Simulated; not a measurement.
## CaPb3: energy less free atoms and pressure against volume per atom

Periodic Kohn-Sham DFT of a crystal at fixed atoms; pressure and stress are positive in compression; the energy is the free energy less that of spherical unpolarised free atoms; site moments are those in the method's own spheres, positive along +z. The results are calculated, by an electronic-structure code.

Cell of the first row (space group Pm-3m, No. 221):
```
cell vectors (Å)
   4.7912     0.0000     0.0000
   0.0000     4.7912     0.0000
   0.0000     0.0000     4.7912
atoms (fractions of the cell vectors)
Ca  0.00000  0.00000  0.00000
Pb  0.00000  0.50000  0.50000
Pb  0.50000  0.00000  0.50000
Pb  0.50000  0.50000  0.00000
```

Settings of every row: method all-electron LAPW; functional LDA; relativity scalar; k mesh 7x7x7; filling fermi-dirac; smearing width 0.03 eV; basis error target 1 meV/atom; nucleus gaussian.

Atom start moment: 0 on all atoms.

Limits: no spin-orbit coupling on heavy atoms.

```
row  volume per atom (Å³)  energy less free atoms (eV/atom)  pressure (GPa)
  1                27.495                           -4.1309            0.24
  2                28.665                           -4.1257          -1.605
  3                 29.25                           -4.1184          -2.372
  4                29.543                                 ?               ?
  5                 30.42                           -4.0962          -3.664
```

Question: what energy less free atoms and pressure should row 4 give?

Worked fit of energy less free atoms. Take u = (V_r/V)^(2/3) − 1 with V_r = 28.957 Å³ an atom, which is twice the finite (Eulerian) strain; such expansions in the strain, on which the Birch-Murnaghan equation of state is built, carry the rest volume and the bulk modulus. The shown rows have u = 0.03514, 0.00678, -0.00669, -0.03232. Least squares give energy less free atoms = −4.12241 − 0.5384 × u + 8.44 × u² eV/atom; a straight line predicts inner rows, each left out in turn, worse (root mean square 0.0063 against 6.1e-05 eV/atom). All shown rows lie on it to the printed digit. Its lowest point lies at u = 0.0319, or V = 27.62 Å³ an atom, and the curvature there gives the bulk modulus at fixed shape and fractions, B = (4/9)(1 + u)² E″(u)/V = 46.3 GPa. The withheld row has u = -0.01327, so the fit gives −4.12241 − 0.5384 × (-0.01327) + 8.44 × (-0.01327)² = -4.1138 eV/atom.

The calculation gave -4.1137 eV/atom. The fit lies 0.0001 eV/atom (0.29 % of the column's range) below it, one unit of the last digit.

Worked fit of pressure. Take u = (V_r/V)^(2/3) − 1 with V_r = 28.957 Å³ an atom, which is twice the finite (Eulerian) strain; such expansions in the strain, on which the Birch-Murnaghan equation of state is built, carry the rest volume and the bulk modulus. The shown rows have u = 0.03514, 0.00678, -0.00669, -0.03232. Least squares give pressure = −1.9993 + 57.344 × u + 181.22 × u² GPa; a straight line predicts inner rows, each left out in turn, worse (root mean square 0.14 against 0.0059 GPa). The rows lie off it by 0.000, -0.003, 0.003, -0.001. The pressure vanishes at u = 0.0317, or V = 27.63 Å³ an atom, and there the bulk modulus at fixed shape and fractions is B = −V dP/dV = (2/3)(1 + u) dP/du = 47.3 GPa. The withheld row has u = -0.01327, so the fit gives −1.9993 + 57.344 × (-0.01327) + 181.22 × (-0.01327)² = -2.728 GPa.

The calculation gave -2.722 GPa. The fit lies 0.006 GPa (0.15 % of the column's range) below it; its largest miss of a shown row is 0.003 GPa.

Timing: 5 timed runs behind this (inputs of 4 atoms) took 28 to 70 s of wall time each (median 28 s), on one thread of Intel Xeon Platinum 8488C (Sapphire Rapids). Launch command: `dft run input.yaml --threads 1 --pin off --max-ram 4096MiB --backend cpu --events-out ev --progress --plain --runs-dir out`. The hosts were shared with other jobs. The program was a development build.
